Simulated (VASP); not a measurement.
## LaB4: single point with PBE

Crystal: LaB4.

```
La B
1.0
     7.31966    0.00000    0.00000
     0.00000    7.31966    0.00000
     0.00000    0.00000    4.18758
La B
4 16
Direct
  0.68377 0.18377 0.00000
  0.81623 0.68377 0.00000
  0.18377 0.31623 0.00000
  0.31623 0.81623 0.00000
  0.46122 0.32712 0.50000
  0.53878 0.67288 0.50000
  0.32712 0.53878 0.50000
  0.67288 0.46122 0.50000
  0.00000 0.00000 0.20640
  0.50000 0.50000 0.79360
  0.00000 0.00000 0.79360
  0.50000 0.50000 0.20640
  0.08881 0.58881 0.50000
  0.41119 0.08881 0.50000
  0.58881 0.91119 0.50000
  0.91119 0.41119 0.50000
  0.17288 0.03878 0.50000
  0.96122 0.17288 0.50000
  0.03878 0.82712 0.50000
  0.82712 0.96122 0.50000
```

The cell is a database's computed one.

```
Program                : VASP 6.6.1
Task                   : single point
Functional             : PBE
Potentials or basis    : VASP PAW PBE potentials, release 64 (La, B)
Cutoff                 : 520 eV
k mesh                 : 4 × 4 × 4
Occupations            : gaussian, width 0.1 eV
Spin                   : no spin polarisation
Dipole correction      : no
Further INCAR settings : LREAL = Auto; ALGO = Fast; EDIFF = 1e-06; NBANDS = 62
```

| Property | Result |
| --- | --- |
| Pressure | -0.5 GPa |
| Largest force | 0.219 eV/Å |
| Band gap on the k mesh | none (metal or under the smearing width) |

Forces in eV/Å, atoms in the order of the input:
```
La  -0.047 -0.047  0.000
La   0.047 -0.047  0.000
La  -0.047  0.047  0.000
La   0.047  0.047  0.000
B   -0.024 -0.116  0.000
B    0.024  0.116  0.000
B   -0.116  0.024  0.000
B    0.116 -0.024  0.000
B    0.000  0.000 -0.219
B    0.000  0.000  0.219
B    0.000  0.000  0.219
B    0.000  0.000 -0.219
B   -0.036 -0.036  0.000
B    0.036 -0.036  0.000
B   -0.036  0.036  0.000
B    0.036  0.036  0.000
B    0.116  0.024  0.000
B   -0.024  0.116  0.000
B    0.024 -0.116  0.000
B   -0.116 -0.024  0.000
```

Stress tensor (GPa, compression positive):
```
-0.45  0.00  0.00
 0.00 -0.45  0.00
 0.00  0.00 -0.65
```

Levels at points of the mesh, in eV from the Fermi level:
| k point | band 44 | band 45 | band 46 | band 47 | band 48 | band 49 |
| --- | --- | --- | --- | --- | --- | --- |
| (0.00, 0.00, 0.00) | -1.10 | -1.10 | -0.63 | -0.35 | 1.28 | 1.28 |
| (0.50, 0.00, 0.00) | -1.26 | -0.70 | -0.70 | 0.05 | 0.05 | 1.05 |
| (0.50, 0.50, 0.00) | -0.72 | -0.37 | -0.37 | -0.36 | -0.36 | 1.15 |
| (0.00, 0.00, 0.50) | -1.13 | -0.47 | -0.40 | -0.40 | 0.90 | 1.63 |
| (0.50, 0.00, 0.50) | -1.43 | -1.16 | -1.16 | 1.75 | 1.75 | 1.77 |
| (0.50, 0.50, 0.50) | -1.53 | -1.13 | -1.13 | 1.97 | 1.97 | 2.10 |

It took 19 min on 1 thread of Intel(R) Xeon(R) 6975P-C (Granite Rapids), with other jobs on the host, peak memory 0.4 GiB.

Caveat: the k mesh is coarse (spacing up to 0.38 Å⁻¹), so the values aren't converged. Spin-orbit coupling is left out, which matters for the levels of La.
